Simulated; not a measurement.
# Settings compared: BaGaGeH

The command:

```bash
dft run input.yaml --threads 1 --pin off --max-ram 2560MiB --backend cpu --events-out ev --progress --plain --runs-dir out
```

input.yaml:

```yaml
crystal:
  lattice:
    - [2.160975, 3.742917, 0.0]
    - [-2.160975, 3.742917, 0.0]
    - [0.0, 0.0, 5.174593]
  atoms:
    - { symbol: Ge, position: [0.3333, 0.3334, 0.4437] }
    - { symbol: Ba, position: [0.0, 0.0, 0.0] }
    - { symbol: Ga, position: [0.6667, 0.6666, 0.5432] }
    - { symbol: H, position: [0.6667, 0.6666, 0.873] }
  symmetry: { tolerance: 0.0003 }
kpoints:
  mp_grid: { grid: [5, 5, 4], shift: [0, 0, 0] }
magnetization:
  spin_polarized: false
scf:
  occupations: { method: gaussian, width: 0.0495 }
hamiltonian:
  pseudopotentials: { kind: paw }
  xc: pbe
basis:
  ecutwfc: 420
output:
  forces: true
  stress: true
  eigenvalues: true
relax:
  max_steps: 40
  cell: {}
```

Origin of the cell: a database entry, scaled a little.

Output of this run (shortened):

```
Warning: the atoms were moved onto the symmetric positions of the space group found under crystal.symmetry.tolerance 3.0e-4 (fractional; no operation is sought that the atoms, as they stand i […]
Pseudopotentials: kind: paw
Pseudopotential: Ge, paw, valence charge 14, recommended cutoff 420 eV (normal), Ge.paw
Pseudopotential: Ba, paw, valence charge 10, recommended cutoff 420 eV (normal), Ba.paw
Pseudopotential: Ga, paw, valence charge 13, recommended cutoff 420 eV (normal), Ga.paw
Pseudopotential: H, paw, valence charge 1, recommended cutoff 420 eV (normal), H.paw
Functional definition: PBE
  exchange = pbe_x(kappa = kappa, mu = beta*pi^2/3)
  correlation = pbe_c(beta = beta)
Crystal: 4 atoms, lattice volume = 83.708 Å³
Basis set: ecut = 420 eV, 1643 PW (Γ), exchange–correlation on 60×60×72 points (8 copies of the dense FFT grid, shifted against one another)
Bands: 23, of which v1, the nominal top of the filled ones, is band 19 counted from 1 (18 counted from 0)
[… 11 lines left out …]
Initial density: superposition of atomic densities (neutral atoms: chi_scale 0, normalization atom), corrected by the library's trained network
Functional: x = pbe(κ = 0.804, μ = 0.219515), c = pbe(β = 0.066725)
SCF iter   1: F=—  HF=-14045.411926 eV  Δρ=1.42e-3  dr2=1.97e-3
SCF iter   2: F=—  HF=-14045.410630 eV  Δρ=9.23e-4  dr2=7.03e-4
SCF iter   3: F=—  HF=-14045.410618 eV  Δρ=3.89e-4  dr2=1.57e-4
SCF iter   4: F=—  HF=-14045.410623 eV  Δρ=9.38e-5  dr2=1.12e-5
SCF iter   5: F=—  HF=-14045.410630 eV  Δρ=4.30e-5  dr2=1.59e-6
SCF iter   6: F=—  HF=-14045.410630 eV  Δρ=1.81e-5  dr2=2.70e-7
SCF iter   7: F=-14045.410630 eV  HF=-14045.410630 eV  Δρ=4.55e-6  dr2=1.46e-8
relax step   1: F+E_penalty+E_count = -14045.410630 eV  Δ(F+E_penalty+E_count) = +0.000e0 eV  max|allowed force component| = 1.695e-1 eV/Å  Δτ_max = 0.0000 Å  P = +1.760 GPa  Ω = 83.708 Å³  ( […]
relax step   2: F+E_penalty+E_count = -14045.368447 eV  Δ(F+E_penalty+E_count) = +4.218e-2 eV  max|allowed force component| = 4.834e-1 eV/Å  Δτ_max = 0.1381 Å  P = -0.519 GPa  Ω = 88.792 Å³ […]
relax step   3: F+E_penalty+E_count = -14045.423291 eV  Δ(F+E_penalty+E_count) = -1.266e-2 eV  max|allowed force component| = 1.892e-1 eV/Å  Δτ_max = 0.0409 Å  P = -0.120 GPa  Ω = 86.765 Å³ […]
relax step   4: F+E_penalty+E_count = -14045.426822 eV  Δ(F+E_penalty+E_count) = -3.531e-3 eV  max|allowed force component| = 8.748e-2 eV/Å  Δτ_max = 0.0115 Å  P = +0.149 GPa  Ω = 86.272 Å³ […]
relax step   5: F+E_penalty+E_count = -14045.428142 eV  Δ(F+E_penalty+E_count) = -1.320e-3 eV  max|allowed force component| = 4.979e-2 eV/Å  Δτ_max = 0.0249 Å  P = -0.015 GPa  Ω = 86.752 Å³ […]
relax step   6: F+E_penalty+E_count = -14045.428877 eV  Δ(F+E_penalty+E_count) = -7.354e-4 eV  max|allowed force component| = 6.071e-3 eV/Å  Δτ_max = 0.0127 Å  P = -0.058 GPa  Ω = 86.688 Å³ […]
relax step   7: F+E_penalty+E_count = -14045.428944 eV  Δ(F+E_penalty+E_count) = -6.630e-5 eV  max|allowed force component| = 5.308e-3 eV/Å  Δτ_max = 0.0039 Å  P = +0.024 GPa  Ω = 86.532 Å³ […]
relax step   8: F+E_penalty+E_count = -14045.429724 eV  Δ(F+E_penalty+E_count) = -7.800e-4 eV  max|allowed force component| = 5.338e-3 eV/Å  Δτ_max = 0.0000 Å  P = +0.027 GPa  Ω = 86.532 Å³  stress off target by 3.54e-2 GPa […]
SCF 8 converged in 7 iterations: F = -14045.429724 eV  dr2 = 2.08e-11
basis re-selected at this cell: Δ(F+E_penalty+E_count) = -7.800e-4 eV, ΔP = +0.003 GPa vs the last step (what re-selecting the basis moved, of the pressure what is left beyond the Pulay corre […]
SCF converged after 7 iterations
Free energy (F): -14045.429724 eV
Harris-Foulkes:  -14045.429724 eV  (|F-HF|=9.09e-12)
Internal energy: -14045.429506 eV  (E = F + TS)
E sigma→0 (E₀):  -14045.429615 eV
Entropy (-TS):   -0.000218 eV (-0.054 meV/atom)
Fermi energy:    8.419599 eV
--- Per-component energies (eV) ---
  E_band       = -233.127275
  E_kinetic    = 409.374527
  E_local      = -5132.110694  (includes V_loc(G=0)·N_el)
  E_nonlocal   = 899.826782
  E_hartree    = 2309.475395
  E_xc         = -322.454274
  E_vxc        = -270.854808  (∫ρ·V_xc dr)
  E_paw        = -9233.654907  (= ΣΔE_a)
  E_vpaw       = -758.312902  (= ΣTr[D̂ρ^β])
  E_aug_tail   = -0.000925  (compensation charges beyond the density's cutoff)
  E_ewald      = -2975.885411
  E_smearing   = -0.000218  (= −TS)
  Σ components = -14045.429724   (vs F -14045.429724, Δ=0.00e0)
--- Forces (eV/Å), atoms counted from 1 ---
  atom   1  Ge     0.000000     0.000000     0.005338
  atom   2  Ba     0.000000     0.000000     0.002001
  atom   3  Ga    -0.000000    -0.000000    -0.002174
  atom   4  H      0.000000     0.000000    -0.005164
  max |Σ_I F_I| component: 7.37e-7 eV/Å
--- Stress (GPa, compression-positive) ---
        0.035371      -0.000000      -0.000000
       -0.000000       0.035371       0.000000
       -0.000000       0.000000       0.010998
  P = ⅓ Tr σ = 0.0272 GPa (0.272 kbar)
--- Relaxed structure (7 steps of the walk, 6 accepted, 1 SCFs on fresh bases) ---
  F+E_penalty+E_count = -14045.429724 eV   max|allowed force component| = 5.338e-3 eV/Å   (the final SCF, on the basis selected at the relaxed cell)
  cell:  # Å, volume = 86.5323 Å³
    - [2.193897, 3.799941, 2.908e-18]
    - [-2.193897, 3.799941, -2.908e-18]
    - [6.964e-18, 0.0, 5.189857]
  atoms:
    - { symbol: Ge, position: [0.333333, 0.333333, 0.440461] }
    - { symbol: Ba, position: [-5.119e-17, 3.731e-17, -0.003450] }
    - { symbol: Ga, position: [0.666667, 0.666667, 0.543662] }
    - { symbol: H, position: [0.666667, 0.666667, 0.879227] }
```

The same input was run again with these changes:

1. `basis.xc_grid` default → 1; `scf.n_extra_bands` default → 16; `basis.ecutwfc` 420 → "33.1 Ry"
2. `scf.lower_state_search` default → standard; `scf.mixing.preconditioner` default → none
3. `scf.convergence.dr2_threshold` default → 1.0e-08
4. `scf.convergence.dr2_threshold` default → 1.0e-20; `scf.max_iter` default → 60

```tsv
run	end	SCF iterations	volume (Å³/atom)	max force component (eV/Å)	moment (μB)	ΔE(σ→0) (meV/atom)
base	converged	52	21.63	0.005	–	0
1	converged	52	21.63	0.005	–	-0.49
2	converged	56	21.63	0.005	–	0.00
3	converged	56	21.63	0.005	–	0.00
4	converged	143	21.63	0.005	–	0.00
```

Energies are compared only where functional, datasets, charge and starting cell are the same.

Caveats of the base run: the k mesh is coarse if the cell is a metal; the relaxation held the start's symmetry, so the end may be a saddle point.

Run 2: the end state was compared with a single point and may differ.

The base run took 23 s on 1 thread of Intel(R) Xeon(R) Platinum 8488C (Sapphire Rapids), on a shared host, peak memory 0.43 GiB, from the program's own first density.
